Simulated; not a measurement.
Crystal: Te2W.

```xyz
12
Lattice="3.4960 0.0000 0.0000 0.0000 6.2820 0.0000 0.0000 0.0000 14.0700" Properties=species:S:1:pos:R:3 pbc="T T T"
W     0.0000    5.6569    7.0350
W     1.7480    0.6251    0.0000
W     1.7480    3.4011    7.2446
W     0.0000    2.8809    0.2096
Te    1.7480    5.0269    5.0652
Te    0.0000    1.2551   12.1002
Te    0.0000    5.3504    1.5575
Te    1.7480    0.9316    8.5925
Te    1.7480    2.2358    2.1823
Te    0.0000    4.0462    9.2173
Te    0.0000    1.8475    5.6772
Te    1.7480    4.4345   12.7122
```

Base run:

```yaml
Program: an electronic-structure code
Functional: LDA
Potentials_or_basis: built-in PAW
Cutoff: "420 eV (not typed: the program's choice for these potentials)"
k_mesh: 8 × 5 × 2
Occupations: fermi-dirac, width 0.05 eV
Spin: no spin polarisation
```

Its results: band gap on the k mesh none (metal or under the smearing width); pressure -3.5 GPa; largest force 0.393 eV/Å.

Question: The run is repeated on the same cell with these changes: functional from LDA to PBE; occupations from fermi-dirac, width 0.05 eV to gaussian, width 0.012 eV. What comes out?

Answer: Band gap on the k mesh none (metal or under the smearing width); pressure 2.5 GPa; largest force 0.218 eV/Å.

Caveats: spin-orbit coupling is left out, which moves the levels of the heavy elements (some runs); the PAW data sets come from PBE, with cores solved anew for the run's functional, which leaves a small shift of forces and pressure (some runs); this functional lacks dispersion, which binds the layers, so the pressure and a relaxed spacing across them are unreliable (some runs).

Wall times with 12 atoms in the input: PBE single point, 40 s; LDA band structure, 3.3 min. They ran on 4 threads of Intel Xeon at 2.7 GHz. Launch command: `dft run input.yaml --threads 4 --pin off --max-ram 11264MiB --backend cpu --events-out ev --progress --plain --runs-dir out`. The times give a sense of scale, and aren't a controlled comparison. The hosts were shared with other jobs. The program was a development build.
